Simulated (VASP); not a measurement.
# Settings for AlP: relaxation of the atoms

AlP, P1 (no. 1), 8 atoms in the cell. PBE, relaxation of the atoms; PAW potentials P, Al (PBE set). VASP 6.6.1.

Wanted: energy within 1 meV/atom; two shortest distances of each atom within 0.01 Å.

POSCAR:
```
AlP
1.0
    5.4510000000      0.0000000000      0.0000000000
    0.0000000000      5.4510000000      0.0000000000
    0.0000000000      0.0000000000      5.4510000000
P Al
4 4
Direct
    0.7581980000      0.7552790000      0.7511360000
    0.2372430000      0.2563430000      0.7526100000
    0.2469810000      0.7522220000      0.2515700000
    0.7575440000      0.2451980000      0.2538850000
   -0.0055540000     -0.0072340000     -0.0091910000
    0.5114170000      0.4953410000     -0.0067810000
    0.4938680000     -0.0084330000      0.4970400000
    0.0003030000      0.5112840000      0.5097320000
```

The series start from Force threshold EDIFFG (eV/Å): -0.02; Electronic threshold EDIFF (eV): 1e-6; Relaxation method: conjugate gradient, POTIM 0.5; Mixing and least electronic steps: default. Each series keeps the choices made before it, and each single choice may use up half of a tolerance.

## Force threshold EDIFFG (eV/Å)

| Force threshold EDIFFG (eV/Å) | Energy less reference (meV/atom) | Two shortest distances of each atom, largest deviation (Å) | SCF iterations | Time (s) |
|---|---|---|---|---|
| -0.1 | 0.8 | 0.003 | 35 | 6.1 |
| -0.05 | 0.0 | 0.003 | 65 | 12 |
| -0.03 | 0.0 | 0.000 | 70 | 13 |
| -0.02 | 0.0 | 0.000 | 70 | 14 |
| -0.01 | 0.0 | 0.000 | 70 | 13 |
| -0.005 | 0.0 | 0.000 | 77 | 14 |
| -0.002 (reference) | 0.0 | 0.000 | 77 | 14 |

Chosen: -0.05, the loosest value from which every tighter one stays within half of the tolerance.

## Electronic threshold EDIFF (eV)

| Electronic threshold EDIFF (eV) | Energy less reference (meV/atom) | Two shortest distances of each atom, largest deviation (Å) | SCF iterations | Time (s) |
|---|---|---|---|---|
| 0.001 | 0.0 | 0.002 | 33 | 7.8 |
| 0.0001 | 0.0 | 0.001 | 43 | 10 |
| 1e-5 | 0.0 | 0.001 | 57 | 10 |
| 1e-6 | 0.0 | 0.001 | 65 | 12 |
| 1e-7 (reference) | 0.0 | 0.000 | 76 | 12 |

Chosen: 0.001.

## Relaxation method

| Relaxation method | Energy less reference (meV/atom) | Two shortest distances of each atom, largest deviation (Å) | SCF iterations | Time (s) |
|---|---|---|---|---|
| conjugate gradient, POTIM 0.5 | 0.0 | 0.000 | 33 | 7.8 |
| conjugate gradient, POTIM 0.2 | 0.0 | 0.001 | 38 | 8.3 |
| conjugate gradient, POTIM 1.0 | 0.0 | 0.001 | 32 | 6.9 |
| quasi-Newton, POTIM 0.5 | 0.0 | 0.002 | 23 | 4.9 |
| quasi-Newton, POTIM 0.3, 10 steps kept | 0.1 | 0.001 | 24 | 5.3 |
| quasi-Newton, POTIM 0.5, at least 5 electronic steps | 0.0 | 0.002 | 34 | 6.1 |
| damped dynamics, POTIM 0.2, SMASS 0.4 | 0.0 | 0.001 | 50 | 12 |
| damped dynamics, POTIM 0.4, SMASS 0.8 | 0.0 | 0.001 | 31 | 6.7 |
| velocity quench, POTIM 0.1 | 0.1 | 0.001 | 30 | 6.2 |

Chosen: quasi-Newton, POTIM 0.5, the fastest of those that stay within half of the tolerance.

## Mixing and least electronic steps

| Mixing and least electronic steps | Energy less reference (meV/atom) | Two shortest distances of each atom, largest deviation (Å) | SCF iterations | Time (s) |
|---|---|---|---|---|
| default | 0.0 | 0.000 | 23 | 4.9 |
| MAXMIX 40 | 0.1 | 0.000 | 23 | 5.2 |
| NELMIN 4 | 0.0 | 0.000 | 30 | 5.9 |
| NELMIN 4, MAXMIX 40 | 0.0 | 0.000 | 30 | 5.6 |
| ALGO Fast | 0.0 | 0.000 | 27 | 4.9 |

Chosen: default; no other choice that stays within half of the tolerance saves 30 % of the time.

## All choices together

| Input | Energy less reference (meV/atom) | Two shortest distances of each atom, largest deviation (Å) | Time (s) |
|---|---|---|---|
| program defaults (naive) | 0.0 | 0.001 | 9.4 |
| chosen settings | 0.1 | 0.001 | 4.9 |
| reference settings throughout | 0.0 | 0.000 | 17 |

The tolerance is met.

## The input

INCAR:
```
SYSTEM = AlP
PREC     = Normal         ! precision mode
ENCUT    = 300            ! plane-wave cutoff, eV
EDIFF    = 0.001          ! SCF threshold, eV
ISMEAR   = 0              ! smearing method
SIGMA    = 0.05           ! smearing width, eV
LREAL    = .FALSE.        ! projectors in reciprocal space
LASPH    = .TRUE.         ! aspherical terms in the spheres
NELM     = 100            ! most SCF steps
ALGO     = Normal         ! electronic algorithm
LWAVE    = .FALSE.        ! write WAVECAR
LCHARG   = .FALSE.        ! write CHGCAR
IBRION   = 1              ! ionic algorithm
NSW      = 150            ! ionic steps
ISIF     = 2              ! what is computed and relaxed
EDIFFG   = -0.05          ! ionic threshold
POTIM    = 0.5            ! step
KPAR     = 4             
```

KPOINTS:
```
k-points
0
Gamma
  3 3 3
```

Commands:
```
cat potpaw_PBE.64/P/POTCAR potpaw_PBE.64/Al/POTCAR > POTCAR
mpirun -np 4 vasp_std > vasp.out
```

The naive input happens to agree within the tolerance here, in 9.4 s.

Limits: the start was distorted on purpose (atoms moved at random), so the space group given is the start's and not the crystal's.

The chosen input took VASP 6.6.1 4.9 s on 4 cores (Intel Xeon 6975P-C (Granite Rapids)), a shared host.

## An input that fails: ionic step far too long

It stopped.

Changes against the starting input:
```
- NELM = 100
- IBRION = 2
- NSW = 150
- POTIM = 0.5
+ NELM = 60
+ IBRION = 3
+ NSW = 30
+ POTIM = 5.0
+ SMASS = 0.4
```
